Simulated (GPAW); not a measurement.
BW2:

```
CELL_PARAMETERS angstrom
-2.78400 2.78400 2.37200
2.78400 -2.78400 2.37200
2.78400 2.78400 -2.37200
ATOMIC_POSITIONS crystal
W 0.83080 0.66920 0.50000
W 0.33080 0.83080 0.16160
W 0.16920 0.33080 0.50000
W 0.66920 0.16920 0.83840
B 0.75000 0.75000 0.00000
B 0.25000 0.25000 0.00000
```

Base run:

* Program: GPAW 26.7.0
* Functional: LDA
* Potentials or basis: the program's PAW data sets (release 1.2.1) made for this functional
* Cutoff: 800 eV
* Basis: pw
* k mesh: 5 × 5 × 5
* Occupations: fermi-dirac, width 0.05 eV
* Spin: no spin polarisation

Its results: pressure -10.5 GPa; largest force 0.106 eV/Å.

Task: The run is repeated on the same cell with these changes: functional from LDA to revPBE. What comes out?

Result: Pressure 7.6 GPa; largest force 0.167 eV/Å.

revPBE binds less tightly than LDA, so the same cell stands under more pressure.

Wall-clock times with 6 atoms in the input: revPBE band structure, 6.7 min; LDA band structure, 6.8 min. They ran on one thread of Arm Neoverse V1. The times give a sense of scale, and aren't a controlled comparison. The hosts were shared, so the times are rough.
